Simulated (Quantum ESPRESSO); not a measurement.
**ZrBrN under changes of volume**

One of the cells (22.422 Å³/atom); the others are scaled copies at fixed shape and fractional positions:

```
CELL_PARAMETERS angstrom
3.61974 0.00000 0.00000
0.00000 4.11929 0.00000
0.00000 0.00000 9.02239
ATOMIC_POSITIONS crystal
Zr 0.50000 0.00000 0.90199
Zr 0.00000 0.50000 0.09801
Br 0.50000 0.50000 0.32986
Br 0.00000 0.00000 0.67014
N 0.50000 0.50000 0.96949
N 0.00000 0.00000 0.03051
```

The cell is a database's computed one.

| Property | Result |
| --- | --- |
| Program | Quantum ESPRESSO 7.5 |
| Functional | LDA |
| Potentials or basis | GBRV 1.5 LDA |
| Cutoff | 612 eV |
| Density cutoff | 4898 eV |
| k mesh | 7 × 7 × 3 |
| Occupations | fermi-dirac, width 0.05 eV |
| Spin | no spin polarisation |

| volume (Å³/atom) | energy over the lowest point (meV/atom) | pressure (GPa) | gap on the mesh (eV) |
| --- | --- | --- | --- |
| 21.076 | 2.70 | 2.2 | 1.74 |
| 21.525 | 0.00 | -0.3 | 1.74 |
| 21.973 | 3.80 | -2.5 | 1.73 |
| 22.422 | ? | ? | ? |
| 22.870 | 28.31 | -6.2 | 1.72 |
| 23.319 | 47.90 | -7.8 | 1.71 |
| 23.767 | 71.73 | -9.3 | 1.70 |

Problem. What does the run at 22.422 Å³/atom give?

Solution. Energy over the lowest point 13.43 meV/atom; pressure -4.5 GPa; gap on the mesh 1.73 eV.

Worked out: A Birch-Murnaghan fit of order 3 (a polynomial in V^(-2/3)) to the other rows has its minimum at 21.48 Å³/atom with B0 = V·E''(V) = 112 GPa and B' = 4.1 at fixed shape and positions, which overstates the stiffness. It gives 13.44 meV/atom at 22.422 Å³/atom, against the run's 13.43, and -dE/dV = -4.4 GPa, against -4.5. A straight line through the other rows of the gap, of slope -0.338 eV per unit of ln V (its deformation potential), gives 1.72 eV, against the run's 1.73.

Energies are extrapolated to zero smearing.

Caveats: an odd mesh through Γ misses points on the zone boundary, where band edges often lie. Spin-orbit coupling on Br, Zr is left out.

Run times: 7 timed runs behind this (LDA single point; inputs of 6 atoms) needed 41 to 68 s of wall time each (median 57 s), on 2 MPI ranks of AMD EPYC 7R43 (Zen 3). Launch command: `OMP_NUM_THREADS=1 mpirun -n 2 pw.x -nk 2 -in pw.in > pw.out`. The hosts were shared with other jobs.
